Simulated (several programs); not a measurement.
## BaMg2As2 (P-3m1) from semi-empirical methods to plane-wave DFT

BaMg2As2 (P-3m1) from a database structure, relaxed with r2SCAN in the unnamed code, was computed with several methods. The symmetry is P-3m1 (No. 164, trigonal); a = 4.486 Å, c = 7.756 Å in the conventional setting, 27.03 Å³ an atom. Ba has 6 As at 3.35 Å; Mg has 4 As at 2.70–2.71 Å; As has 4 Mg at 2.70–2.71 Å and 3 Ba at 3.35 Å. The values are computed, spin-unpolarised, and not measurements.

```xyz
5
Lattice="4.4858 0.0000 0.0000 -2.2429 3.8848 0.0000 0.0000 0.0000 7.7563" Properties=species:S:1:pos:R:3 pbc="T T T"
Ba    0.0000    0.0000    0.0000
Mg    2.2429    1.2949    2.9273
Mg    0.0000    2.5899    4.8290
As    2.2429    1.2949    5.6288
As    0.0000    2.5899    2.1275
```

Gaps and times are for a single point on this cell; volume and bulk modulus come from each method's own relaxation or energy curve at fixed shape, which is too stiff where a cell has free coordinates or axes. Times are rough, from shared hosts (Arm Neoverse V2; Intel Xeon Platinum 8488C), and each method has its own mesh and cell size. A double dagger marks a value from a curve with shape and coordinates held. PM7 (MOPAC): levels, charges or heat of formation failed a check of plausibility, so no values are given. PM6 (MOPAC), PM7 (MOPAC) treat a cluster of cells at its zone centre, which samples few k points: where these miss a band edge, the gap comes out too large for that reason alone. Gaps from k meshes are read at a limited set of points (mesh, symmetry points, PBE's band edges), so each method's own least gap may be somewhat smaller. xTB and the PM methods were fitted mostly to molecules, and can miss a solid's gap by electronvolts. Minimal bases can be far off for gaps. Times of the plane-wave rungs are withheld (a dash), since they come from other jobs, hosts and meshes; the meshes of hybrids and Hartree-Fock don't converge their gaps to the digits shown. GLLB-SC's gap includes the derivative discontinuity. d marks a direct gap, i an indirect one (no mark: not told apart), a dash a value that wasn't computed or didn't pass its checks.

```
                          method              kind  gap (eV)  own volume (Å³/atom)  bulk modulus (GPa)  atoms computed  processor time
                          PBEsol         semilocal         –                 26.40                   –               5               –
light PBE (260 eV, its own mesh)  light plane-wave    1.10 i                     –                   –               5           2.7 s
                             LDA         semilocal    1.02 i                 25.57                   –               5               –
                             PBE         semilocal    1.09 i                 27.38                 46‡               5               –
                     PM7 (MOPAC)    semi-empirical         –                     –                   –         cluster               –
                  PBE/SZV (CP2K)       small basis    0.42 d                     –                   –               5               –
                          r2SCAN         semilocal    1.44 i                 27.03                 50‡               5               –
                 PBE/DZVP (CP2K)       small basis    1.31 i                     –                   –               5               –
                     PM6 (MOPAC)    semi-empirical      2.90                     –                   –         cluster               –
                         PBE+SOC         semilocal    1.00 i                     –                   –               5               –
                  GLLB-SC (GPAW)   model potential      2.28                     –                   –               5               –
                           HSE06            hybrid    1.67 i                     –                   –               5               –
                            PBE0            hybrid    2.30 i                     –                   –               5               –
                         r2SCAN0            hybrid    2.53 i                     –                   –               5               –
                        DDH-PBE0            hybrid    1.61 i                     –                   –               5               –
```

Against HSE06 (1.67 eV) the nearest gap at the points sampled is that of DDH-PBE0 (-0.06 eV) and the farthest that of PBE/SZV (CP2K) (-1.25 eV). HSE06 is only a yardstick of convenience, and nearness to it can be luck.

Volumes against r2SCAN's: PBEsol -2.3 %, LDA -5.4 %, PBE +1.3 %.

Runs without a result: GFN1-xTB (tblite) (single point), GFN2-xTB (tblite) (single point).

Only the rows marked +SOC include spin-orbit coupling.
